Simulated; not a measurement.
Input, command and steps of a relaxation.

```yaml
crystal:
  lattice:
    - [3.6851279116, 0.0, 0.0]
    - [-1.8425639558, 3.1914143876, 0.0]
    - [0.0, 0.0, 6.6347506049]
  atoms:
    - { symbol: Ti, position: [0.0, 0.0, 0.97871539] }
    - { symbol: Te, position: [0.66666667, 0.33333333, 0.25166794] }
    - { symbol: Se, position: [0.33333333, 0.66666667, 0.76961768] }
basis:
  ecutwfc: 420
kpoints:
  mp_grid: { grid: [15, 15, 6] }
hamiltonian:
  xc: pbe
  dispersion: d3bj
scf:
  occupations: { method: gaussian, width: 0.1 }
output:
  forces: true
  stress: true
  eigenvalues: true
  write_density: true
  write_potential: true
  elf: true
  volumetric_format: npy
relax:
  adjacent_minimum: "off"
  f_tol: 0.005
  max_steps: 80
  cell: { stress_tol: 0.05 }
```

```bash
dft run input.yaml --threads 2 --pin off --max-ram 5120MiB --backend cpu --events-out ev --progress --plain --runs-dir out
```

These are results of DFT PBE+D3(BJ), scalar-relativistic, plane waves, PAW, not measurements.

Of 7 frames 7 are shown, positions in Å and forces in eV/Å; the SCF threshold varies from step to step. Steps run on the plane waves of an earlier cell, with a Pulay correction in the pressure. The basis is chosen afresh for the last frame, the zero of the energies, and at times for earlier ones too; energy and pressure step there, also at an unchanged geometry.

```xyz
3
Lattice="3.6851 0.0000 0.0000 -1.8426 3.1914 0.0000 0.0000 0.0000 6.6348" Properties=species:S:1:pos:R:3:forces:R:3 pbc="T T T" step=1 free_energy_over_end_meV_per_atom=32.57 pressure_GPa=-2.25
Ti    0.0000    0.0000    6.4935    0.0000    0.0000   -0.0850
Te    1.8426    1.0638    1.6698    0.0000    0.0000    0.2175
Se    0.0000    2.1276    5.1062    0.0000    0.0000   -0.1327
3
Lattice="3.5180 0.0000 0.0000 -1.7590 3.0466 0.0000 0.0000 0.0000 6.3731" Properties=species:S:1:pos:R:3:forces:R:3 pbc="T T T" step=2 free_energy_over_end_meV_per_atom=10.63 pressure_GPa=-0.65
Ti    0.0000    0.0000    6.2284    0.0000    0.0000    0.2656
Te    1.7590    1.0155    1.7910    0.0000    0.0000   -0.5238
Se    0.0000    2.0311    4.7268    0.0000    0.0000    0.2581
3
Lattice="3.5674 0.0000 0.0000 -1.7837 3.0895 0.0000 0.0000 0.0000 6.3556" Properties=species:S:1:pos:R:3:forces:R:3 pbc="T T T" step=3 free_energy_over_end_meV_per_atom=1.09 pressure_GPa=-0.18
Ti    0.0000    0.0000    6.2214    0.0000    0.0000   -0.0066
Te    1.7837    1.0298    1.7253    0.0000    0.0000    0.0230
Se    0.0000    2.0597    4.7645    0.0000    0.0000   -0.0165
3
Lattice="3.5666 0.0000 0.0000 -1.7833 3.0888 0.0000 0.0000 0.0000 6.3545" Properties=species:S:1:pos:R:3:forces:R:3 pbc="T T T" step=4 free_energy_over_end_meV_per_atom=1.08 pressure_GPa=-0.13
Ti    0.0000    0.0000    6.2199    0.0000    0.0000    0.0039
Te    1.7833    1.0296    1.7250    0.0000    0.0000    0.0250
Se    0.0000    2.0592    4.7640    0.0000    0.0000   -0.0289
3
Lattice="3.5759 0.0000 0.0000 -1.7880 3.0969 0.0000 0.0000 0.0000 6.2389" Properties=species:S:1:pos:R:3:forces:R:3 pbc="T T T" step=5 free_energy_over_end_meV_per_atom=-0.36 pressure_GPa=0.02
Ti    0.0000    0.0000    6.1060    0.0000    0.0000    0.0010
Te    1.7880    1.0323    1.7163    0.0000    0.0000    0.0039
Se    0.0000    2.0646    4.6556    0.0000    0.0000   -0.0048
3
Lattice="3.5780 0.0000 0.0000 -1.7890 3.0986 0.0000 0.0000 0.0000 6.2255" Properties=species:S:1:pos:R:3:forces:R:3 pbc="T T T" step=6 free_energy_over_end_meV_per_atom=-0.37 pressure_GPa=0.01
Ti    0.0000    0.0000    6.0928    0.0000    0.0000   -0.0007
Te    1.7890    1.0329    1.7150    0.0000    0.0000    0.0002
Se    0.0000    2.0658    4.6432    0.0000    0.0000    0.0006
3
Lattice="3.5780 0.0000 0.0000 -1.7890 3.0986 0.0000 0.0000 0.0000 6.2255" Properties=species:S:1:pos:R:3:forces:R:3 pbc="T T T" step=7 free_energy_over_end_meV_per_atom=0.00 pressure_GPa=0.01
Ti    0.0000    0.0000    6.0928    0.0000    0.0000   -0.0009
Te    1.7890    1.0329    1.7150    0.0000    0.0000    0.0006
Se    0.0000    2.0658    4.6432    0.0000    0.0000    0.0003
```

It took 2.2 min on 2 threads of Intel(R) Xeon(R) Platinum 8259CL CPU @ 2.50GHz (Skylake/Cascade Lake), with other jobs on the host, peak memory 0.64 GiB.